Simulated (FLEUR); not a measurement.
# CdSe (Cadmoselite) (P6_3mc) in FLEUR: a series of runs

One crystal, CdSe (Cadmoselite), is run at these levels: PBE; tasks: band structure, equation of state.

Program: FLEUR MaX-R8.1 (later development tree). These are calculated values, not measurements. Logs are shortened: lines on timing, memory, paths and dates and some standing lists are left out, and cuts for length are marked.

**What was measured.**

From a printed reference work, data compilation, for a bulk crystal of CdSe at 2 K: band gap 1.841 eV.

How close the calculation comes is told below.

## (1) The structure

The structure is hexagonal, space group P6_3mc (No. 186). Conventional cell: a = 4.300 Å, b = 4.300 Å, c = 7.020 Å, α = 90.00°, β = 90.00°, γ = 120.00°. Around Cd (site symmetry 3m) lie 4 Se at 2.61 to 2.70 Å. Around Se (site symmetry 3m) lie 4 Cd at 2.61 to 2.70 Å.

## (2) Band structure, PBE

inp.xml reads:

```xml
<?xml version="1.0" encoding="UTF-8" standalone="no"?>
<fleurInput fleurInputVersion="0.39">
   <comment>
      CdSe                                                                                                
   </comment>
   <calculationSetup>
      <cutoffs Kmax="4.0" Gmax="20.0" GmaxXC="20.0" numbands="0"/>
      <scfLoop itmax="60" minDistance="0.00001" maxIterBroyd="15" imix="Anderson" alpha="0.05" precondParam="0.0" spinf="2.0" sdNocoIR="T"/>
      <coreElectrons ctail="T" frcor="F" kcrel="0" coretail_lmax="0"/>
      <xcFunctional name="pbe" relativisticCorrections="F"/>
      <magnetism jspins="1"/>
      <soc l_soc="F" theta="0.0" phi="0.0" spav="F"/>
      <expertModes spex="0" secvar="F"/>
      <geometryOptimization l_f="F" forcealpha="1.0" forcemix="BFGS" epsdisp="0.00001" epsforce="0.00001"/>
      <ldaU l_linMix="F" mixParam="0.05" spinf="1.0"/>
   </calculationSetup>
   <cell>
      <bzIntegration valenceElectrons="72.0" mode="hist" fermiSmearingEnergy="0.00183747">
         <kPointListSelection listName="default-1"/>
         <!-- k-points included here -->
         <xi:include xmlns:xi="http://www.w3.org/2001/XInclude" href="kpts.xml"> </xi:include>
      </bzIntegration>
      <!-- symmetry operations included here -->
      <xi:include xmlns:xi="http://www.w3.org/2001/XInclude" href="sym.xml"> </xi:include>
      <bulkLattice scale="1.0">
[... 32 lines left out ...]
         <lo type="SCLO" l="2" n="3" eDeriv="0"/>
         <lo type="SCLO" l="0" n="4" eDeriv="2"/>
         <lo type="SCLO" l="1" n="4" eDeriv="2"/>
         <lo type="SCLO" l="3" n="4" eDeriv="2"/>
      </species>
   </atomSpecies>
   <atomGroups>
      <atomGroup species="Cadmium (Cd)">
         <relPos label="                   1">-1.000/3.000 1.000/3.000 1.000/2.000</relPos>
         <relPos label="                   2">1.000/3.000 -1.000/3.000 .0000000000</relPos>
         <force calculate="T" relaxXYZ="TTT"/>
      </atomGroup>
      <atomGroup species="Selenium (Se)">
         <relPos label="                   3">-1.000/3.000 1.000/3.000 -.1150000000</relPos>
         <relPos label="                   4">1.000/3.000 -1.000/3.000 .3850000000</relPos>
         <force calculate="T" relaxXYZ="TTT"/>
      </atomGroup>
   </atomGroups>
   <output dos="F" band="F" slice="F">
      <checks vchk="F" cdinf="F"/>
      <bandDOS minEnergy="-.5*Htr" maxEnergy="0.5*Htr" sigma="0.015" storeEVData="T"/>
      <vacuumDOS vacdos="F" integ="F" star="F" nstars="0" locx1="0.0" locy1="0.0" locx2="0.0" locy2="0.0" nstm="0" tworkf="0.0"/>
      <unfoldingBand unfoldBand="F" supercellX="1" supercellY="1" supercellZ="1"/>
      <plotting iplot="0" polar="F">
         <plot TwoD="T" vec1="  1.0  0.0  0.0" vec2="  0.0  1.0  0.0" vec3="  0.0  0.0  1.0" zero="  0.0  0.0  0.0" file="plot"/>
      </plotting>
      <chargeDensitySlicing numkpt="0" minEigenval="0.0" maxEigenval="0.0" nnne="0" pallst="F"/>
      <specialOutput eonly="F"/>
      <moessbauerParams electricFieldGradient="T" isomerShift="T" coreHyperfine="T" valenceHyperfine="T"/>
      <magneticCircularDichroism mcd="F" energyLo="-10.0" energyUp="0.0"/>
   </output>
  <!-- We include the file relax.xml here to enable relaxations (see documentation) -->
  <xi:include xmlns:xi="http://www.w3.org/2001/XInclude" href="relax.xml"> <xi:fallback/> </xi:include>
</fleurInput>
```

crystal.txt reads:

```
CdSe
&input cartesian=F /
4.3000000000  0.0000000000  0.0000000000
-2.1500000000  3.7239092363  0.0000000000
0.0000000000  0.0000000000  7.0200000000
1.8897261246
1.0 1.0 1.0

4
48 0.6666666667  0.3333333333  0.5000000000
48 0.3333333333  0.6666666667  0.0000000000
34 0.6666666667  0.3333333333  0.8850000000
34 0.3333333333  0.6666666667  0.3850000000

&kpt div1=7 div2=7 div3=4 gamma=T /
```

inp.xml (bands) reads:

```
<?xml version="1.0" encoding="UTF-8" standalone="no"?>
<fleurInput fleurInputVersion="0.39">
   <comment>
      CdSe                                                                                                
   </comment>
   <calculationSetup>
      <cutoffs Kmax="4.0" Gmax="20.0" GmaxXC="20.0" numbands="0"/>
      <scfLoop itmax="60" minDistance="0.00001" maxIterBroyd="15" imix="Anderson" alpha="0.05" precondParam="0.0" spinf="2.0" sdNocoIR="T"/>
      <coreElectrons ctail="T" frcor="F" kcrel="0" coretail_lmax="0"/>
      <xcFunctional name="pbe" relativisticCorrections="F"/>
      <magnetism jspins="1"/>
      <soc l_soc="F" theta="0.0" phi="0.0" spav="F"/>
      <expertModes spex="0" secvar="F"/>
      <geometryOptimization l_f="F" forcealpha="1.0" forcemix="BFGS" epsdisp="0.00001" epsforce="0.00001"/>
      <ldaU l_linMix="F" mixParam="0.05" spinf="1.0"/>
   </calculationSetup>
   <cell>
      <bzIntegration valenceElectrons="72.0" mode="hist" fermiSmearingEnergy="0.00183747">
         <kPointListSelection listName="path-1"/>
         <!-- k-points included here -->
         <xi:include xmlns:xi="http://www.w3.org/2001/XInclude" href="kpts.xml"> </xi:include>
      </bzIntegration>
      <!-- symmetry operations included here -->
      <xi:include xmlns:xi="http://www.w3.org/2001/XInclude" href="sym.xml"> </xi:include>
[... 33 lines left out ...]
         <lo type="SCLO" l="2" n="3" eDeriv="0"/>
         <lo type="SCLO" l="0" n="4" eDeriv="2"/>
         <lo type="SCLO" l="1" n="4" eDeriv="2"/>
         <lo type="SCLO" l="3" n="4" eDeriv="2"/>
      </species>
   </atomSpecies>
   <atomGroups>
      <atomGroup species="Cadmium (Cd)">
         <relPos label="                   1">-1.000/3.000 1.000/3.000 1.000/2.000</relPos>
         <relPos label="                   2">1.000/3.000 -1.000/3.000 .0000000000</relPos>
         <force calculate="T" relaxXYZ="TTT"/>
      </atomGroup>
      <atomGroup species="Selenium (Se)">
         <relPos label="                   3">-1.000/3.000 1.000/3.000 -.1150000000</relPos>
         <relPos label="                   4">1.000/3.000 -1.000/3.000 .3850000000</relPos>
         <force calculate="T" relaxXYZ="TTT"/>
      </atomGroup>
   </atomGroups>
   <output dos="F" band="T" slice="F">
      <checks vchk="F" cdinf="F"/>
      <bandDOS minEnergy="-.5*Htr" maxEnergy="0.5*Htr" sigma="0.015" storeEVData="T"/>
      <vacuumDOS vacdos="F" integ="F" star="F" nstars="0" locx1="0.0" locy1="0.0" locx2="0.0" locy2="0.0" nstm="0" tworkf="0.0"/>
      <unfoldingBand unfoldBand="F" supercellX="1" supercellY="1" supercellZ="1"/>
      <plotting iplot="0" polar="F">
         <plot TwoD="T" vec1="  1.0  0.0  0.0" vec2="  0.0  1.0  0.0" vec3="  0.0  0.0  1.0" zero="  0.0  0.0  0.0" file="plot"/>
      </plotting>
      <chargeDensitySlicing numkpt="0" minEigenval="0.0" maxEigenval="0.0" nnne="0" pallst="F"/>
      <specialOutput eonly="F"/>
      <moessbauerParams electricFieldGradient="T" isomerShift="T" coreHyperfine="T" valenceHyperfine="T"/>
      <magneticCircularDichroism mcd="F" energyLo="-10.0" energyUp="0.0"/>
   </output>
  <!-- We include the file relax.xml here to enable relaxations (see documentation) -->
  <xi:include xmlns:xi="http://www.w3.org/2001/XInclude" href="relax.xml"> <xi:fallback/> </xi:include>
</fleurInput>
```

Potentials or basis: all-electron, FLAPW.

Command:

```
$ inpgen -f crystal.txt -profile fast
$ # inp.xml edited to the form shown
$ fleur_MPI
$ fleur_MPI   # second run, on inp.xml (bands)
```

Log:

```text
Welcome to FLEUR        (www.flapw.de)
      MaX-Release 8.1          (www.max-centre.eu)

 ========== k-point set info ==========
 Selected k-point list: default-1
 k-point list type: mesh
 7 x 7 x 4
 Number of k points: 24

 ------------Calculation Setup---------------------------
 Number of MPI-tasks      :            1
 Number of PE/node        :            1
 Number of OMP-threads    :            1
 Most efficient MPI parallelization for:
           1           2           3           4           6           8          12          24
 Additional eigenvalue parallelization possible
 Number of basis functions:          973
 Approximate size of matrices (H+S) per k-point:         0.028 GB
 --------------------------------------------------------
 Iteration:     1   Distance:       6.18496313 me/bohr^3
 Iteration:     2   Distance:       5.59362041 me/bohr^3
 Iteration:     3   Distance:       3.22227725 me/bohr^3
 Iteration:     4   Distance:       1.21270595 me/bohr^3
 Iteration:     5   Distance:       0.92619965 me/bohr^3
 Iteration:     6   Distance:       0.19019823 me/bohr^3
 Iteration:     7   Distance:       0.10950286 me/bohr^3
 Iteration:     8   Distance:       0.05839947 me/bohr^3
 Iteration:     9   Distance:       0.00578004 me/bohr^3
 Iteration:    10   Distance:       0.00543341 me/bohr^3
 Iteration:    11   Distance:       0.00101491 me/bohr^3
 Iteration:    12   Distance:       0.00046924 me/bohr^3
 Iteration:    13   Distance:       0.00020259 me/bohr^3
 Iteration:    14   Distance:       0.00005827 me/bohr^3
 Iteration:    15   Distance:       0.00004993 me/bohr^3
 Iteration:    16   Distance:       0.00004439 me/bohr^3
 Iteration:    17   Distance:       0.00002337 me/bohr^3
 Iteration:    18   Distance:       0.00000774 me/bohr^3

 ********************************************************************
 Run finished successfully
 Stop message:
   all done
 ********************************************************************
```

Wall time 5.4 min (1 thread of Arm Neoverse V2, shared host); peak memory 0.17 GiB.

Results:

```yaml
Free_energy: -436813.7240 eV
Band_gap_on_the_k_mesh: 0.70 eV, direct
Band_gap_along_the_path: 0.70 eV, direct
Valence_electrons_inside_the_program's_atomic_spheres: Cd 18.38; Se 13.60 (radii Cd 2.47, Se 2.1 bohr)
```

Levels at the corners of the path, in eV from the valence-band top:
```csv
point,band 34,band 35,band 36,band 37,band 38,band 39
Γ,-0.01,0.00,0.00,0.70,2.12,5.89
M,-1.85,-1.24,-0.83,3.23,3.32,4.81
K,-1.79,-1.79,-1.78,4.39,4.80,4.80
Γ,-0.01,0.00,0.00,0.70,2.12,5.89
A,-0.37,-0.37,-0.37,2.34,2.34,5.82
L,-1.38,-1.29,-1.29,2.99,2.99,4.79
H,-2.48,-1.06,-1.06,3.80,3.80,5.92
A,-0.37,-0.37,-0.37,2.34,2.34,5.82
L,-1.38,-1.29,-1.29,2.99,2.99,4.79
M,-1.85,-1.24,-0.83,3.23,3.32,4.81
K,-1.79,-1.79,-1.78,4.39,4.80,4.80
H,-2.48,-1.06,-1.06,3.80,3.80,5.92
```

Core levels (eV from the Fermi level):
| atom | levels |
| --- | --- |
| 1 Cd | 1s1/2 -26506.0, 2s1/2 -3930.8, 2p1/2 -3659.0, 2p3/2 -3466.5, 3s1/2 -729.5, 3p1/2 -620.6, 3p3/2 -586.2, 3d3/2 -393.6, 3d5/2 -386.6 |
| 2 Cd | 1s1/2 -26506.0, 2s1/2 -3930.8, 2p1/2 -3659.0, 2p3/2 -3466.5, 3s1/2 -729.5, 3p1/2 -620.6, 3p3/2 -586.2, 3d3/2 -393.6, 3d5/2 -386.6 |
| 3 Se | 1s1/2 -12494.7, 2s1/2 -1600.2, 2p1/2 -1434.8, 2p3/2 -1393.1, 3s1/2 -207.2, 3p1/2 -150.7, 3p3/2 -144.8 |
| 4 Se | 1s1/2 -12494.7, 2s1/2 -1600.2, 2p1/2 -1434.8, 2p3/2 -1393.1, 3s1/2 -207.2, 3p1/2 -150.7, 3p3/2 -144.8 |

## (3) Equation of state, PBE, 26.42 Å³/atom (volume scaled by 0.94)

Changes to inp.xml since step 2:

```diff
@@ -24,3 +24,3 @@
       <xi:include xmlns:xi="http://www.w3.org/2001/XInclude" href="sym.xml"> </xi:include>
-      <bulkLattice scale="1.0">
+      <bulkLattice scale="0.9795861087">
          <bravaisMatrix>
@@ -34,3 +34,3 @@
       <species name="Cadmium (Cd)" element="Cd" atomicNumber="48">
-         <mtSphere radius="2.47" gridPoints="817" logIncrement="0.016"/>
+         <mtSphere radius="2.4" gridPoints="817" logIncrement="0.016"/>
          <atomicCutoffs lmax="7" lnonsphr="5"/>
@@ -48,3 +48,3 @@
       <species name="Selenium (Se)" element="Se" atomicNumber="34">
-         <mtSphere radius="2.1" gridPoints="695" logIncrement="0.018"/>
+         <mtSphere radius="2.04" gridPoints="695" logIncrement="0.018"/>
          <atomicCutoffs lmax="6" lnonsphr="4"/>
```

Potentials or basis: all-electron, FLAPW.

Command:

```
$ inpgen -f crystal.txt -profile fast
$ # inp.xml edited to the form shown
$ fleur_MPI
```

Wall time 4.1 min (1 thread of Arm Neoverse V2, shared host); peak memory 0.17 GiB.

The run converged. Its results:

```
Free energy                                           : -436813.4346 eV
Band gap on the k mesh                                : 0.83 eV, direct
Valence electrons inside the program's atomic spheres : Cd 18.27; Se 13.42 (radii Cd 2.4, Se 2.04 bohr)
```

Caveat: the plane-wave cutoff is short for the semicore states, which can make moduli rough.

## (4) Equation of state, PBE, 26.98 Å³/atom (volume scaled by 0.96)

Changes to inp.xml since step 3:

```diff
@@ -24,3 +24,3 @@
       <xi:include xmlns:xi="http://www.w3.org/2001/XInclude" href="sym.xml"> </xi:include>
-      <bulkLattice scale="0.9795861087">
+      <bulkLattice scale="0.9864848297">
          <bravaisMatrix>
```

Command:

```
$ inpgen -f crystal.txt -profile fast
$ # inp.xml edited to the form shown
$ fleur_MPI
```

Run time: 4.4 min. Hardware: 1 thread of Arm Neoverse V2, shared host; peak memory 0.17 GiB.

The run converged. Its results:

```yaml
Free_energy: -436813.5248 eV
Band_gap_on_the_k_mesh: 0.79 eV, direct
Valence_electrons_inside_the_program's_atomic_spheres: Cd 18.25; Se 13.41 (radii Cd 2.4, Se 2.04 bohr)
```

Caveat: the plane-wave cutoff is short for the semicore states, which can make moduli rough.

## (5) Equation of state, PBE, 28.10 Å³/atom

Changes to inp.xml since step 4:

```diff
@@ -24,3 +24,3 @@
       <xi:include xmlns:xi="http://www.w3.org/2001/XInclude" href="sym.xml"> </xi:include>
-      <bulkLattice scale="0.9864848297">
+      <bulkLattice scale="1.0000000000">
          <bravaisMatrix>
```

Command:

```
$ inpgen -f crystal.txt -profile fast
$ # inp.xml edited to the form shown
$ fleur_MPI
```

It took 5 min on 1 thread of Arm Neoverse V2, shared host; peak memory 0.17 GiB.

It converged, with:

| Item | Value |
| --- | --- |
| Free energy | -436813.6474 eV |
| Band gap on the k mesh | 0.70 eV, direct |
| Valence electrons inside the program's atomic spheres | Cd 18.22; Se 13.39 (radii Cd 2.4, Se 2.04 bohr) |

Caveat: the plane-wave cutoff is short for the semicore states, which can make moduli rough.

## (6) Equation of state, PBE, 29.23 Å³/atom (volume scaled by 1.04)

Changes to inp.xml since step 5:

```diff
@@ -24,3 +24,3 @@
       <xi:include xmlns:xi="http://www.w3.org/2001/XInclude" href="sym.xml"> </xi:include>
-      <bulkLattice scale="1.0000000000">
+      <bulkLattice scale="1.0131594038">
          <bravaisMatrix>
```

Potentials or basis: all-electron, FLAPW.

Command:

```
$ inpgen -f crystal.txt -profile fast
$ # inp.xml edited to the form shown
$ fleur_MPI
```

It took 5.5 min on 1 thread of Arm Neoverse V2, shared host; peak memory 0.18 GiB.

Results (log left out):

```yaml
Free_energy: -436813.7028 eV
Band_gap_on_the_k_mesh: 0.62 eV, direct
Valence_electrons_inside_the_program's_atomic_spheres: Cd 18.19; Se 13.37 (radii Cd 2.4, Se 2.04 bohr)
```

Caveat: the plane-wave cutoff is short for the semicore states, which can make moduli rough.

## (7) Equation of state, PBE, 29.79 Å³/atom (volume scaled by 1.06)

Changes to inp.xml since step 6:

```diff
@@ -24,3 +24,3 @@
       <xi:include xmlns:xi="http://www.w3.org/2001/XInclude" href="sym.xml"> </xi:include>
-      <bulkLattice scale="1.0131594038">
+      <bulkLattice scale="1.0196128224">
          <bravaisMatrix>
```

Command:

```
$ inpgen -f crystal.txt -profile fast
$ # inp.xml edited to the form shown
$ fleur_MPI
```

It took 5.7 min on 1 thread of Arm Neoverse V2, shared host; peak memory 0.18 GiB.

It converged, with:

```
Free energy                                           : -436813.7102 eV
Band gap on the k mesh                                : 0.57 eV, direct
Valence electrons inside the program's atomic spheres : Cd 18.18; Se 13.36 (radii Cd 2.4, Se 2.04 bohr)
```

Caveat: the plane-wave cutoff is short for the semicore states, which can make moduli rough.

## (8) Equation of state, PBE

Potentials or basis: all-electron, FLAPW.

This step only gathers the single runs of the series.

Results:

```yaml
Equilibrium_volume: "29.82 Å³/atom (rough: see the caveat)"
Bulk_modulus_at_fixed_shape_and_positions: 46 GPa (rough)
```

Energy against volume, from the lowest point:
```tsv
volume (Å³/atom)	energy (meV/atom)
26.416	68.88
26.978	46.35
28.102	15.69
29.227	1.84
29.789	0.00
```

Caveat: small basis for a fit; the minimum lies near or beyond the end of the volumes run; the plane-wave cutoff is short for the semicore states, which can make moduli rough; the cell was scaled at fixed shape and fractional positions, which overstates the stiffness of a crystal with free parameters, most of all of layers and chains.

## (9) Comparison with measurements

Step 2. Against the measured gap of CdSe, 1.841 eV (2 K; a printed reference work, data compilation), the calculated 0.70 eV is off by -1.14 eV. So large a miss can be the level of theory's own, or it may mean another phase, state or a wrong row. Spin-orbit coupling on Cd, Se is left out. The value is that of PBE, without temperature or zero-point motion. Semilocal functionals fall short of measured gaps as a rule.
